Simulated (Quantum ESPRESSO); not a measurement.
EuMg2Sb2 under changes of volume

One of the cells (29.490 Å³/atom); the others are scaled copies at fixed shape and fractional positions:

```xyz
5
Lattice="4.6950 0.0000 0.0000 -2.3475 4.0660 0.0000 0.0000 0.0000 7.7240" Properties=species:S:1:pos:R:3 pbc="T T T"
Eu    0.0000    0.0000    0.0000
Sb    0.0000    2.7107    1.9534
Sb    2.3475    1.3553    5.7706
Mg    2.3475    1.3553    2.8517
Mg    0.0000    2.7107    4.8723
```

* Program: Quantum ESPRESSO 7.5
* Functional: PBEsol
* Potentials or basis: SSSP 1.3 efficiency PBE
* Cutoff: 748 eV
* Density cutoff: 5987 eV
* k mesh: 7 × 7 × 4
* Occupations: fermi-dirac, width 0.05 eV
* Spin: collinear spin, ferromagnetic start
* Starting moments: [7.0, 0.0, 0.0, 0.0, 0.0] μB

```tsv
volume (Å³/atom)	energy over the lowest point (meV/atom)	pressure (GPa)	largest force (eV/Å)
27.721	2.25	1.1	0.372
28.310	0.00	0.1	0.314
28.900	1.22	-0.8	0.260
29.490	5.56	-1.6	0.210
30.080	?	?	?
30.670	22.32	-2.9	0.119
31.259	34.21	-3.5	0.077
```

Question: What does the run at 30.080 Å³/atom give?

Answer: Energy over the lowest point 12.68 meV/atom; pressure -2.3 GPa; largest force 0.163 eV/Å.

Worked out: A Birch-Murnaghan fit of order 3 (a polynomial in V^(-2/3)) to the other rows has its minimum at 28.39 Å³/atom with B0 = V·E''(V) = 45 GPa and B' = 4.2 at fixed shape and positions, which overstates the stiffness. It gives 12.68 meV/atom at 30.080 Å³/atom, against the run's 12.68, and -dE/dV = -2.3 GPa, against -2.3.

Energies are extrapolated to zero smearing.

Caveats: the potentials were made for another functional, which shifts forces and pressure; a cell with one magnetic atom can't hold antiferromagnetic order, which such compounds often take; without U or exact exchange the f levels are misplaced, which can close gaps and shift moments and volumes.

Time and hardware: 7 timed runs behind this (PBEsol single point; inputs of 5 atoms) took 11 to 16 min of wall time each (median 11 min), on 2 MPI ranks of Arm Neoverse V1. Launch command: `OMP_NUM_THREADS=1 mpirun -n 2 pw.x -nk 2 -in pw.in > pw.out`. The hosts were shared with other jobs, which can slow a run.
